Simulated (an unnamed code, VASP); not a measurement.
# Cross-check of Ga36N37 (start site: N_i (6-fold void)) between VASP and the unnamed code, part 2 of 2

Wanted: the spread between two codes on one cell, functional and k mesh. The cell is taken from a series of runs on this material, whose earlier steps may have relaxed, scaled, displaced or heated it; both programs get it as it stands.

VASP 6.6.1 and the unnamed code.

So far: The structure; the unnamed code: single point, r2SCAN.

### 3. VASP: single point, r2SCAN

Level of this step: r2SCAN, spin-polarised from a ferromagnetic start; plane waves and PAW (Ga_d, N) (VASP).

The same cell, functional and mesh now go to VASP, with its own data sets.

Lines of VASP's logs that name or quote its potential files are left out.

INCAR

```
SYSTEM = Ga36N37
PREC = Accurate
ENCUT = 580
EDIFF = 1E-06
NELM = 200
ISMEAR = 0
SIGMA = 0.01
LREAL = Auto
ALGO = Normal
METAGGA = R2SCAN
LASPH = .TRUE.
NELECT = 656
NBANDS = 380
ISPIN = 2
MAGMOM = 0 0 0 0 0 0 0 0 0 0 0 0 0 0 0 0 0 0 0 0 0 0 0 0 0 0 0 0 0 0 0 0 0 0 0 0 0.02 0.02 0.02 0.02 0.02 0.02 0.02 0.02 0.02 0.02 0.02 0.02 0.02 0.02 0.02 0.02 0.02 0.04 0.06 0.02 0.01 0.02 0.04 0.02 0.02 0.02 0.02 0.02 0.02 0.04 0.02 0.02 0.02 0.04 0.06 0.02 0.54
LORBIT = 11
LWAVE = .FALSE.
LCHARG = .FALSE.
ISIF = 2
ISYM = 0
NUPDOWN = 2
GGA_COMPAT = .FALSE.
LMIXTAU = .TRUE.
```

POSCAR

```
Ga36N37
1.0
    9.5498178172      0.0000000000      0.0000000000
   -4.7749089086      8.2703848312      0.0000000000
    0.0000000000      0.0000000000     10.3676634614
Ga N
36 37
Direct
    0.2220000000      0.1123700000      0.2471600000
    0.1113300000      0.2226800000      0.5047500000
    0.2229800000      0.1112400000      0.7498600000
    0.1106700000      0.2234100000      0.0006200000
    0.2147200000      0.4414400000      0.2566900000
    0.1115700000      0.5572000000      0.5049600000
    0.2251300000      0.4466100000      0.7534400000
    0.1109700000      0.5558700000      0.0006700000
    0.2215000000      0.7778900000      0.2474000000
    0.1116500000      0.8903000000      0.4960200000
    0.2228000000      0.7801600000      0.7501200000
    0.1116900000      0.8903300000      0.9972800000
    0.5563700000      0.1126700000      0.2473600000
    0.4440300000      0.2225800000      0.4961000000
    0.5540700000      0.1114100000      0.7502400000
    0.4440300000      0.2227700000      0.9972300000
    0.5585800000      0.4504000000      0.2460400000
    0.4435700000      0.5560300000      0.4966100000
    0.5546200000      0.4427900000      0.7428500000
    0.4550800000      0.5627200000      0.0024100000
    0.5569300000      0.7769800000      0.2476100000
    0.4436600000      0.8906700000      0.4964600000
    0.5538500000      0.7801000000      0.7429300000
    0.4433000000      0.8908300000      0.9972200000
    0.8925200000      0.1191600000      0.2564600000
    0.7769100000      0.2225500000      0.5050100000
    0.8875200000      0.1090500000      0.7534500000
    0.7784300000      0.2232700000      0.0006400000
    0.8934400000      0.4409300000      0.2569200000
    0.7781900000      0.5558900000      0.4962800000
    0.8877000000      0.4464900000      0.7533800000
    0.7732900000      0.5613700000      0.0031700000
    0.8841000000      0.7758500000      0.2462800000
    0.7779700000      0.8905600000      0.4966600000
    0.8914500000      0.7796200000      0.7427900000
    0.7714000000      0.8786600000      0.0023100000
    0.2215900000      0.1127900000      0.4357900000
    0.1105700000      0.2235900000      0.1894700000
    0.2222100000      0.1120900000      0.9377800000
    0.1111700000      0.2229100000      0.6921200000
    0.2179800000      0.4431100000      0.4446000000
    0.1110900000      0.5555400000      0.1893600000
    0.2249500000      0.4467000000      0.9409600000
    0.1114100000      0.5568600000      0.6922000000
    0.2212700000      0.7771600000      0.4360900000
    0.1099600000      0.8893600000      0.1865700000
    0.2215700000      0.7785800000      0.9380300000
    0.1145500000      0.8916700000      0.6825400000
    0.5572100000      0.1130000000      0.4359800000
    0.4451300000      0.2244200000      0.1864900000
    0.5557500000      0.1126200000      0.9381600000
    0.4427000000      0.2196500000      0.6827500000
    0.5553500000      0.4448700000      0.4374600000
    0.4284100000      0.5489100000      0.2033800000
    0.5484000000      0.4301700000      0.9234100000
    0.4437700000      0.5561400000      0.6842000000
    0.5548200000      0.7792500000      0.4384100000
    0.4444500000      0.8898000000      0.1866500000
    0.5467400000      0.7872900000      0.9234000000
    0.4424000000      0.8919500000      0.6828400000
    0.8909200000      0.1161300000      0.4443800000
    0.7787000000      0.2232600000      0.1892600000
    0.8872800000      0.1089900000      0.9409900000
    0.7773000000      0.2227800000      0.6923300000
    0.8911800000      0.4429000000      0.4447400000
    0.7869800000      0.5476600000      0.2030900000
    0.8879600000      0.4462400000      0.9409500000
    0.7784100000      0.5559100000      0.6838000000
    0.8893400000      0.7789200000      0.4375800000
    0.7850400000      0.9053100000      0.2030300000
    0.9044700000      0.7861600000      0.9233100000
    0.7779700000      0.8904400000      0.6842800000
    0.6665700000      0.6670300000      0.0696800000
```

KPOINTS

```
Points of the shifted mesh
8
Reciprocal
 0.2500000000  0.2500000000  0.2500000000 1
 0.2500000000  0.2500000000  0.7500000000 1
 0.2500000000  0.7500000000  0.2500000000 1
 0.2500000000  0.7500000000  0.7500000000 1
 0.7500000000  0.2500000000  0.2500000000 1
 0.7500000000  0.2500000000  0.7500000000 1
 0.7500000000  0.7500000000  0.2500000000 1
 0.7500000000  0.7500000000  0.7500000000 1
```

Potentials, in the order of the species: Ga_d and N (PBE family, release 64).

Started as:

```bash
export OMP_NUM_THREADS=3
mpirun -np 1 vasp_std
```

Numbers of over 12 decimals in the logs are rounded to 6 here.

The program printed:

```text
[banner, memory and clock lines left out]
running    1 mpi-ranks, on    1 nodes
[...]
Offloading initialized ...    1 GPUs detected
[...]
|                                                                             |
|               ----> ADVICE to this user running VASP <----                  |
|                                                                             |
|     You enforced a specific xc type in the INCAR file but a different       |
|     [... a line on the potential file left out ...]
|     I HOPE YOU KNOW WHAT YOU ARE DOING!                                     |
|                                                                             |

 LDA part: xc-table for (None), standard interpolation
 POSCAR, INCAR and KPOINTS ok, starting setup
[...]
entering main loop
       N       E                     dE             d eps       ncg     rms          rms(c)
DAV:   1     0.136983011404E+05    0.13698E+05   -0.24658E+05 12168   0.355E+03
DAV:   2     0.278157036482E+04   -0.10917E+05   -0.10445E+05 12160   0.103E+03
DAV:   3    -0.394662379421E+03   -0.31762E+04   -0.29912E+04 14224   0.360E+02
DAV:   4    -0.887041815005E+03   -0.49238E+03   -0.47723E+03 13080   0.139E+02
DAV:   5    -0.953342035134E+03   -0.66300E+02   -0.65327E+02 20760   0.497E+01BRMIX: very serious problems
 the old and the new charge density differ
 old charge density:   653.00000 new  656.00001
    0.449E+01
DAV:   6    -0.761122904057E+03    0.19222E+03   -0.22137E+02 18704   0.647E+01    0.138E+01
DAV:   7    -0.767296576638E+03   -0.61737E+01   -0.70750E+01 13848   0.165E+01    0.113E+01
DAV:   8    -0.767719781958E+03   -0.42321E+00   -0.62949E+00 14680   0.234E+01    0.454E+00
DAV:   9    -0.767989782512E+03   -0.27000E+00   -0.25606E+00 13936   0.849E+00    0.201E+00
[...]
DAV:  23    -0.767934524782E+03    0.13790E-05   -0.72682E-07  7328   0.420E-03    0.261E-03
DAV:  24    -0.767934522849E+03    0.19333E-05   -0.32670E-07  7064   0.300E-03    0.160E-03
DAV:  25    -0.767934523461E+03   -0.61206E-06   -0.41524E-07  7040   0.427E-03
   1 F= -.76793452E+03 E0= -.76793452E+03  d E =-.124792E-17  mag=     2.0000
```

OUTCAR, selected parts (step 3):

```text
  FREE ENERGIE OF THE ION-ELECTRON SYSTEM (eV)
  ---------------------------------------------------
  free  energy   TOTEN  =      -767.9345234610 eV

  energy  without entropy=     -767.9345234610  energy(sigma->0) =     -767.93452346

 magnetization (x)
# of ion       s       p       d       tot
------------------------------------------
    1        0.006  -0.000  -0.000   0.006
    2        0.006   0.000  -0.000   0.006
    3        0.006   0.000  -0.000   0.006
    4        0.006   0.000  -0.000   0.006
    5        0.006   0.008   0.001   0.015
    6        0.006   0.000  -0.000   0.006
    7        0.006   0.000  -0.000   0.006
    8        0.006   0.000  -0.000   0.006
    9        0.006   0.000  -0.000   0.006
   10        0.005  -0.000  -0.000   0.005
   11        0.006   0.000  -0.000   0.006
   12        0.003   0.002   0.001   0.007
   13        0.006   0.000  -0.000   0.006
[...]
--------------------------------------------------
tot          0.476   0.958   0.026   1.460

[... 1 further part left out ...]
```

The run ends at a pressure of 11.72 GPa, with forces up to 0.096 eV/Å.

### 4. Comparison

Known differences besides the potentials themselves: VASP starts from the moments at which the unnamed code ended; VASP keeps PBE cores, the unnamed code makes them for the functional; fixed occupations in the unnamed code, narrow Gaussian smearing in VASP; the cutoff is 500 eV in the unnamed code and 580 eV in VASP (PREC = Accurate, projectors in real space); site moments are counted in spheres of each program's own size. Total energies have different zeros and are not compared.

Compared:

| quantity | unnamed code | VASP | difference |
| --- | --- | --- | --- |
| total moment, fixed by the input (μB) | 2.00 | 2.00 | 0.00 |
| moment on N73 (μB) | 0.54 | 0.52 | +0.03 |
| moment on N55 (μB) | 0.06 | 0.06 | 0.00 |
| moment on N71 (μB) | 0.06 | 0.05 | 0.00 |

The largest component of a force difference here is 82 meV/Å. The cell carries a charge of -3 e against a uniform background, so its pressure also hangs on how the neutralising background is counted, and in a defect's cell a gap may be the spacing between its levels.

### 5. Results

```
difference in moment on N73 (single point, r2SCAN) : 0.025 μB
r.m.s. force difference (single point, r2SCAN)     : 11 meV/Å
```

**Reading.** The r.m.s. force difference is 11 meV/Å (single point, r2SCAN), within the 12 meV/Å picked in this series as the mark of a large difference. Such differences can come from data sets, numerical settings and the points named under the comparisons, not from the functional's error against experiment.

[Lines on the potential files, build, host, timing and source positions are cut from VASP's logs without a mark.]

[Logs are printed without paths, hosts, clocks, repeated set-up lines and the standing remarks that a program may print on its own settings, such as how far it seeks lower states.]

[Hosts, paths, dates, database ids (printed as entryN), source tags and the programs' standing remarks are cut or masked in the printed files.]

[VASP runs that did not converge can be left out without a line of their own.]
